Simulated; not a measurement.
NbRu: strain energy, fitted

NbRu, Pm-3m, a = 3.139 Å. The structure is a COD entry; whether it is the stable form wasn't checked. The program: PBEsol, PAW, 420 eV, Γ-centred 16×16×16 mesh on 2 atoms, Gaussian smearing 0.10 eV; no spin polarisation. Series: strain along c alone, the other axes held, atoms fixed by symmetry; x is the strain in per cent. y is the free energy over the unstrained cell, V0 = 15.468 Å³/atom.

| x (%) | y (meV/atom) |
| --- | --- |
| -6.0 | ? |
| -4.0 | 15.64 |
| -2.0 | 3.09 |
| 0.0 | 0.00 |
| 2.0 | 2.13 |
| 4.0 | 9.63 |
| 6.0 | 23.79 |

Question: Fit y = c2 x² + c3 x³ to the other rows, turn c2 into a modulus, and predict the missing energy.

Answer: Least squares on the rows shown. y = 0.82458 x² − 0.030298 x³. In eV per unit strain² c2 is 8.246; this is C33 with relaxed ions (E = ½ C33 V0 ε²): 2 × 8.246 × 160.2 / (15.468) = 171 GPa. With a term in x⁴ added, the coefficient of x² becomes 0.6569, 20 % less, which shows how far this figure hangs on the form. At x = -6.0 the fit asked for gives 36.23 meV/atom. The run gave 41.85 meV/atom, so the fit is 5.62 meV/atom too low, 13 % of the span of the series, against an rms of 0.94 meV/atom on the fitted rows. The row lies outside the fitted range. With a term in x⁴ added, a fit to the same known rows predicts 44.40 meV/atom, a smaller miss on the other side.

Cost: 7 of the runs behind this (PBEsol single point; inputs of 2 atoms) took 5.3 to 15 s of wall time each (median 11 s), on one thread of Intel Xeon Platinum 8259CL (Skylake/Cascade Lake). Launch command: `dft run input.yaml --threads 1 --pin off --max-ram 2560MiB --backend cpu --events-out ev --progress --plain --runs-dir out`. The hosts were shared, and the program was a development build.
